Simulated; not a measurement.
SrAl$_{4}$: pressure against volume

SrAl$_{4}$, I4/mmm, a = 4.459 Å, c = 11.258 Å. The structure is a COD entry; whether it is the stable form wasn't checked. The program: PBE, PAW, 420 eV, Γ-centred 12×12×12 mesh on 5 atoms, Gaussian smearing 0.10 eV; no spin polarisation. Shape and atoms are relaxed at each volume; pressure is positive in compression.

```tsv
V (Å³/atom)	P (GPa)
19.696	?
20.368	6.11
21.039	3.75
21.711	1.73
22.382	0.00
23.053	-1.47
23.725	-2.74
24.620	-4.15
```

Question: Take V0 = 22.382 Å³/atom, fit the third-order Birch–Murnaghan form to the other rows, and predict the missing pressure.

Answer: With the Eulerian strain f = ½[(V0/V)^(2/3) − 1] and y = P/[3f(1 + 2f)^(5/2)], the form is the line y = B0 + 1.5 B0 (B0′ − 4) f. Rows (f, y): 0.03244, 53.7; 0.02106, 53.5; 0.01025, 53.5; -0.00975, 52.8; -0.01905, 52.8; -0.03078, 52.7. Means f = 0.0006950, y = 53.167; Σ(Δf)² = 0.003003, ΣΔfΔy = 0.05266; the slope is their ratio. y = 53.15 + 17.53 f GPa, so B0 = 53.1 GPa and B0′ = 4 + 2 × (17.53)/(3 × 53.15) = 4.22. At V = 19.696, f = 0.04448, y = 53.93 and P = 8.91 GPa. The run gave 8.85 GPa, so the fit is 0.06 GPa too high, a small miss on the scale of the series.

Wall times with 5 atoms in the input, where recorded: PBE fixed-volume relaxation (7 runs), 26 to 39 s each; PBE cell relaxation, 37 s. They ran on one thread of Intel Xeon 6975P-C (Granite Rapids). Each time covers all that its run computed. The hosts were shared, so the times are rough. The program was a development build.
